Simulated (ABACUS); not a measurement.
The system is GaAgS2.

```xyz
8
Lattice="-2.8770 2.8770 5.1475 2.8770 -2.8770 5.1475 2.8770 2.8770 -5.1475" Properties=species:S:1:pos:R:3 pbc="T T T"
Ag    0.0000    2.8770    2.5737
Ag    0.0000    0.0000    0.0000
Ga    2.8770    0.0000    2.5737
Ga    0.0000    0.0000    5.1475
S     1.4385   -1.1278    3.8606
S     1.1278    1.4385    6.4344
S     1.4385    4.0048   -1.2869
S     1.7492    1.4385    1.2869
```

Base run:

```yaml
Program: ABACUS 3.10.1
Functional: PBE
Potentials_or_basis: PseudoDojo NC SR 0.4.1 PBE standard
Cutoff: 1116 eV
Density_cutoff: 4463 eV
Basis: plane waves
k_mesh: 7 × 7 × 7
Occupations: fermi-dirac, width 0.05 eV
Spin: no spin polarisation
```

Its results: band gap on the k mesh 1.39 eV, direct; pressure 4.1 GPa; largest force 1.081 eV/Å.

Problem. The run is repeated on the same cell with these changes: cutoff from 1116 eV to 1361 eV; density cutoff from 4463 eV to 5442 eV; basis from plane waves to TZDP LCAO (the cutoffs set its grid). What comes out?

Solution. Band gap on the k mesh 1.44 eV, direct; pressure 4.6 GPa; largest force 1.132 eV/Å.

Caveats: forces of over 1 eV/Å show positions far from the minimum, so gaps and moduli don't describe the material at rest; the atomic orbitals were generated for these runs and aren't a published set (some runs); the basis of atomic orbitals isn't converged, which shifts pressures, moduli and gaps (some runs).

Of two timed runs behind this (PBE single point; inputs of 8 atoms), the shorter took 44 s of wall time and the longer 1.8 min, on 4 MPI ranks of AMD EPYC 9R45 (Zen 5) or Intel Xeon Platinum 8488C (Sapphire Rapids). Launch command: `OMP_NUM_THREADS=1 mpirun -np 4 abacus > log`. The hosts were shared with other jobs.
